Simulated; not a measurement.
**Settings compared: CsIO3**

The command:

```bash
dft run input.yaml --threads 1 --pin off --max-ram 2560MiB --backend cpu --events-out ev --progress --plain --runs-dir out
```

Input:

```yaml
crystal:
  lattice:
    - [3.291244, 1.900202, 2.686441]
    - [-3.291244, 1.900202, 2.686441]
    - [0.0, -3.800404, 2.686441]
  atoms:
    - { symbol: Cs, position: [0.3119, 0.3119, 0.3119] }
    - { symbol: I, position: [0.8033, 0.8033, 0.8033] }
    - { symbol: O, position: [0.8117, 0.3986, 0.8117] }
    - { symbol: O, position: [0.8117, 0.8117, 0.3986] }
    - { symbol: O, position: [0.3986, 0.8117, 0.8117] }
  symmetry: { tolerance: 0.0003 }
kpoints:
  mp_grid: { grid: [4, 4, 4], shift: [0, 0, 0] }
magnetization:
  spin_polarized: false
scf:
  occupations: { method: fermi_dirac, width: 0.0137 }
hamiltonian:
  pseudopotentials: { kind: paw }
  xc: pbe
basis:
  ecutwfc: 420
output:
  forces: true
  stress: true
  eigenvalues: true
relax:
  max_steps: 40
  cell: {}
```

Origin of the cell: a database entry, scaled a little.

Output of this run (shortened):

```
Warning: crystal.lattice misses the space group found at crystal.symmetry.tolerance 3.0e-4 in a digit that the deck types, which is why this is a warning: making the lattice exact moves one o […]
Pseudopotentials: kind: paw
Pseudopotential: Cs, paw, valence charge 9, recommended cutoff 420 eV (normal), Cs.paw
Pseudopotential: I, paw, valence charge 17, recommended cutoff 420 eV (normal), I.paw
Pseudopotential: O, paw, valence charge 6, recommended cutoff 420 eV (normal), O.paw
Functional definition: PBE
  exchange = pbe_x(kappa = kappa, mu = beta*pi^2/3)
  correlation = pbe_c(beta = beta)
Crystal: 5 atoms, lattice volume = 100.806 Å³
Basis set: ecut = 420 eV, 1935 PW (Γ), exchange–correlation on 64×64×64 points (8 copies of the dense FFT grid, shifted against one another)
Bands: 27, of which v1, the nominal top of the filled ones, is band 22 counted from 1 (21 counted from 0)
Symmetry: 6 space group operations
[… 8 lines left out …]
Initial density: superposition of atomic densities (neutral atoms: chi_scale 0, normalization atom), corrected by the library's trained network
Functional: x = pbe(κ = 0.804, μ = 0.219515), c = pbe(β = 0.066725)
SCF iter   1: F=—  HF=-14882.861079 eV  Δρ=3.43e-3  dr2=7.54e-3
SCF iter   2: F=—  HF=-14882.860961 eV  Δρ=1.79e-3  dr2=1.87e-3  defer=13
SCF iter   3: F=—  HF=-14882.861017 eV  Δρ=6.56e-4  dr2=4.38e-4  defer=13
SCF iter   4: F=—  HF=-14882.861007 eV  Δρ=2.16e-4  dr2=3.99e-5  defer=13
SCF iter   5: F=—  HF=-14882.860841 eV  Δρ=8.04e-5  dr2=7.00e-6  defer=13
SCF iter   6: F=—  HF=-14882.860844 eV  Δρ=2.31e-5  dr2=6.90e-7  defer=13
SCF iter   7: F=-14882.860845 eV  HF=-14882.860845 eV  Δρ=6.87e-6  dr2=3.34e-8
relax step   1: F+E_penalty+E_count = -14882.860845 eV  Δ(F+E_penalty+E_count) = +0.000e0 eV  max|allowed force component| = 3.560e0 eV/Å  Δτ_max = 0.0000 Å  P = -2.050 GPa  Ω = 100.806 Å³  ( […]
relax step   2: F+E_penalty+E_count = -14883.064225 eV  Δ(F+E_penalty+E_count) = -2.034e-1 eV  max|allowed force component| = 1.105e0 eV/Å  Δτ_max = 0.1956 Å  P = -1.417 GPa  Ω = 102.933 Å³ […]
relax step   3: F+E_penalty+E_count = -14883.206795 eV  Δ(F+E_penalty+E_count) = -1.426e-1 eV  max|allowed force component| = 2.399e-1 eV/Å  Δτ_max = 0.0890 Å  P = +0.630 GPa  Ω = 106.608 Å³ […]
relax step   4: F+E_penalty+E_count = -14883.208643 eV  Δ(F+E_penalty+E_count) = -1.848e-3 eV  max|allowed force component| = 3.698e-2 eV/Å  Δτ_max = 0.0126 Å  P = +0.040 GPa  Ω = 108.108 Å³ […]
relax step   5: F+E_penalty+E_count = -14883.209605 eV  Δ(F+E_penalty+E_count) = -9.619e-4 eV  max|allowed force component| = 2.215e-2 eV/Å  Δτ_max = 0.0193 Å  P = -0.037 GPa  Ω = 108.287 Å³ […]
[… 2 lines left out …]
relax step   8: F+E_penalty+E_count = -14883.233293 eV  Δ(F+E_penalty+E_count) = +1.339e-3 eV  max|allowed force component| = 2.275e-2 eV/Å  Δτ_max = 0.0081 Å  P = +0.108 GPa  Ω = 110.048 Å³ […]
relax step   9: F+E_penalty+E_count = -14883.232287 eV  Δ(F+E_penalty+E_count) = +1.006e-3 eV  max|allowed force component| = 3.713e-3 eV/Å  Δτ_max = 0.0114 Å  P = +0.009 GPa  Ω = 110.583 Å³ […]
relax step  10: F+E_penalty+E_count = -14883.237626 eV  Δ(F+E_penalty+E_count) = -5.339e-3 eV  max|allowed force component| = 3.420e-3 eV/Å  Δτ_max = 0.0000 Å  P = +0.041 GPa  Ω = 110.583 Å³  stress off target by 7.39e-2 GPa […]
relax step  11: F+E_penalty+E_count = -14883.237059 eV  Δ(F+E_penalty+E_count) = +5.668e-4 eV  max|allowed force component| = 3.771e-3 eV/Å  Δτ_max = 0.0029 Å  P = +0.000 GPa  Ω = 110.878 Å³ […]
relax step  12: F+E_penalty+E_count = -14883.237819 eV  Δ(F+E_penalty+E_count) = -7.598e-4 eV  max|allowed force component| = 3.841e-3 eV/Å  Δτ_max = 0.0000 Å  P = +0.003 GPa  Ω = 110.878 Å³  stress off target by 8.33e-3 GPa […]
SCF 12 converged in 5 iterations: F = -14883.237819 eV  dr2 = 4.98e-11
basis re-selected at this cell: Δ(F+E_penalty+E_count) = -7.598e-4 eV, ΔP = +0.002 GPa vs the last step (what re-selecting the basis moved, of the pressure what is left beyond the Pulay corre […]
SCF converged after 5 iterations
Free energy (F): -14883.237819 eV
Harris-Foulkes:  -14883.237819 eV  (|F-HF|=1.89e-10)
Internal energy: -14883.237819 eV  (E = F + TS)
E sigma→0 (E₀):  -14883.237819 eV
Fermi energy:    5.902444 eV
--- Per-component energies (eV) ---
  E_band       = -515.481838
  E_kinetic    = 855.822672
  E_local      = -4058.593419  (includes V_loc(G=0)·N_el)
  E_nonlocal   = 83.161450
  E_hartree    = 1841.512975
  E_xc         = -523.703381
  E_vxc        = -537.352114  (∫ρ·V_xc dr)
  E_paw        = -10355.532902  (= ΣΔE_a)
  E_vpaw       = -541.553896  (= ΣTr[D̂ρ^β])
  E_aug_tail   = 0.007308  (compensation charges beyond the density's cutoff)
  E_ewald      = -2725.912522
  E_smearing   = -0.000000  (= −TS)
  Σ components = -14883.237819   (vs F -14883.237819, Δ=0.00e0)
--- Forces (eV/Å), atoms counted from 1 ---
  atom   1  Cs    -0.000000    -0.000000    -0.000751
  atom   2  I      0.000000    -0.000000    -0.003841
  atom   3  O      0.000508    -0.000294     0.001531
  atom   4  O      0.000000     0.000587     0.001531
  atom   5  O     -0.000508    -0.000294     0.001531
  max |Σ_I F_I| component: 1.31e-7 eV/Å
--- Stress (GPa, compression-positive) ---
        0.000056       0.000000      -0.000000
        0.000000       0.000056       0.000000
        0.000000       0.000000       0.008335
  P = ⅓ Tr σ = 0.0028 GPa (0.028 kbar)
--- Relaxed structure (9 steps of the walk, 9 accepted, 3 SCFs on fresh bases) ---
  F+E_penalty+E_count = -14883.237819 eV   max|allowed force component| = 3.841e-3 eV/Å   (the final SCF, on the basis selected at the relaxed cell)
  cell:  # Å, volume = 110.8777 Å³
    - [3.370570, 1.945999, 2.817390]
    - [-3.370570, 1.945999, 2.817390]
    - [0.0, -3.891999, 2.817390]
  atoms:
    - { symbol: Cs, position: [0.299946, 0.299946, 0.299946] }
    - { symbol: I, position: [0.782834, 0.782834, 0.782834] }
    - { symbol: O, position: [0.824971, 0.404478, 0.824971] }
    - { symbol: O, position: [0.824971, 0.824971, 0.404478] }
    - { symbol: O, position: [0.404478, 0.824971, 0.824971] }
```

The same input was run again with these changes:

1. `magnetization` { spin_polarized: false } → { spin_polarized: true } (starts: flip); typed moments: none
2. `scf.lower_state_search` default → "off"; `kpoints.mp_grid.shift` [0, 0, 0] → [0.5, 0.5, 0.5]
3. `hamiltonian.xc` pbe → lda
4. `scf.convergence.dr2_threshold` default → 1.0e-11; `basis.ecutwfc` 420 → "450 eV"

```json
{"run": "base", "end": "converged", "SCF iterations": "74", "volume (Å³/atom)": "22.18", "max force component (eV/Å)": "0.004", "moment (μB)": "–", "ΔE(σ→0) (meV/atom)": "0"}
{"run": "1", "end": "converged", "SCF iterations": "87", "volume (Å³/atom)": "22.18", "max force component (eV/Å)": "0.004", "moment (μB)": "0.00", "ΔE(σ→0) (meV/atom)": "0.00"}
{"run": "2", "end": "converged", "SCF iterations": "72", "volume (Å³/atom)": "22.11", "max force component (eV/Å)": "0.009", "moment (μB)": "–", "ΔE(σ→0) (meV/atom)": "-0.68"}
{"run": "3", "end": "converged", "SCF iterations": "53", "volume (Å³/atom)": "18.15", "max force component (eV/Å)": "0.009", "moment (μB)": "–", "ΔE(σ→0) (meV/atom)": "–"}
{"run": "4", "end": "converged", "SCF iterations": "92", "volume (Å³/atom)": "22.17", "max force component (eV/Å)": "0.002", "moment (μB)": "–", "ΔE(σ→0) (meV/atom)": "-2.78"}
```

Energies are compared only where functional, datasets, charge and starting cell are the same.

Caveats of the base run: no spin-orbit coupling, though heavy elements are present; the database entry stands far from equilibrium and may be faulty; the relaxation held the start's symmetry, so the end may be a saddle point.

Run 1: spin is on but no moment was typed.

The base run ran for 24 s on 1 thread of Intel(R) Xeon(R) 6975P-C (Granite Rapids), on a shared host, peak memory 0.43 GiB, from the program's own first density.
